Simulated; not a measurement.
# Convergence of AgF

```
Ag F
1.0
     0.00000    2.46000    2.46000
     2.46000    0.00000    2.46000
     2.46000    2.46000    0.00000
Ag F
1 1
Cartesian
  0.0000 0.0000 0.0000
  2.4600 2.4600 2.4600
```

Atoms are numbered in the order listed.

The cell is COD entry 1010042, as deposited and not checked against the literature; nothing was relaxed. It is an old determination, and later ones may differ.

Computed with DFT, PBE, all-electron LAPW, scalar-relativistic.

Sampling and basis: a Γ-centred 11×11×11 k mesh, Fermi–Dirac smearing of 0.02 eV, basis error target 1 meV/atom, no spin polarisation. One setting is then changed at a time.

| k mesh | free energy less the base's (meV/atom) | P (GPa) | cutoff chosen (eV) |
| --- | --- | --- | --- |
| 11×11×11 (base) | 0.0 | 4.21 | 281 |
| 3×3×3 | 9.9 | 3.96 | 281 |
| 6×6×6 | -0.9 | 4.28 | 281 |
| 8×8×8 | ? | ? | 281 |
| 15×15×15 | 0.0 | 4.25 | 281 |

**Question.** Give the missing entry: row "8×8×8", column "free energy less the base's (meV/atom)".

**Answer.** 0.4.

**Question.** Give the missing entry: row "8×8×8", column "P (GPa)".

**Answer.** 4.34.

Time and hardware: 5 timed runs behind this (inputs of 2 atoms) took 2.2 to 20 s of wall time each (median 5.8 s), on one thread (processor not recorded). The program was a development build.
